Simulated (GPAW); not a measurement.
A run of GPAW 26.7.0 is set up as follows.

run.py

```python
from ase import Atoms
from ase.dft.bandgap import bandgap
from ase.io import write
from ase.units import Bohr, GPa
from gpaw import GPAW, PW, setup_paths
from gpaw.elf import elf_from_dft_calculation

setup_paths.insert(0, '.')

atoms = Atoms(['Fe', 'Fe', 'Fe', 'Fe', 'B', 'B'],
              cell=[[-2.5495, 2.5495, 2.12],
                    [2.5495, -2.5495, 2.12],
                    [2.5495, 2.5495, -2.12]],
              scaled_positions=[[0.667, 0.833, 0.5],
                                [0.833, 0.333, 0.166],
                                [0.333, 0.167, 0.5],
                                [0.167, 0.667, 0.834],
                                [0.25, 0.25, 0.0],
                                [0.75, 0.75, 0.0]],
              pbc=True)
atoms.set_initial_magnetic_moments([3.0, 3.0, 3.0, 3.0, 0.0, 0.0])

calc = GPAW(mode=PW(800),
            xc='PBEsol',
            kpts={'size': (8, 8, 8), 'gamma': True},
            occupations={'name': 'fermi-dirac', 'width': 0.05},
            nbands=40,
            convergence={'density': 1e-05, 'energy': 1e-05},
            maxiter=150,
            txt='gpaw.txt')
atoms.calc = calc
energy = atoms.get_potential_energy()
forces = atoms.get_forces()
stress = atoms.get_stress()
calc.write('gs.gpw')
write('result.traj', atoms)
print(f'Energy: {energy:.6f} eV')
print('Forces (eV/A):')
print(forces.round(4))
print('Stress (GPa):', (stress / GPa).round(3))
print('Moments:', calc.get_magnetic_moments().round(3))
print('Fermi level:', round(calc.get_fermi_level(), 4), 'eV')
print(f'Gap: {bandgap(calc)[0]:.4f} eV, direct: {bandgap(calc, direct=True)[0]:.4f} eV')

# fields on the real-space grid
write('density.cube', atoms, data=calc.get_pseudo_density() * Bohr**3)
write('potential.cube', atoms, data=calc.get_electrostatic_potential())
write('spin.cube', atoms, data=(calc.get_pseudo_density(spin=0) - calc.get_pseudo_density(spin=1)) * Bohr**3)
write('elf.cube', atoms, data=elf_from_dft_calculation(calc).data)
```

Potentials or basis: PAW data sets generated in the run's folder for this functional, pw.

Run with:

```console
$ gpaw-setup -f PBEsol B Fe
$ OMP_NUM_THREADS=1 python run.py
```

Problem. Predict the largest force.

Solution. 0.051 eV/Å.

Problem. What does it give for the band gap on the k mesh?

Solution. None (metal or under the smearing width).

Problem. What does it give for the pressure?

Solution. -12.0 GPa.

Problem. What does it give for the net moment?

Solution. 7.39 μB per cell.

Stress tensor (GPa, compression positive):
```
-12.77   0.00   0.00
  0.00 -12.77   0.00
  0.00   0.00 -10.33
```

The PBEsol single point behind this (6 atoms in its input) took 9.8 min (wall time) on one thread of Intel Xeon Platinum 8175M (Skylake/Cascade Lake). The host was shared with other jobs, which can slow a run.
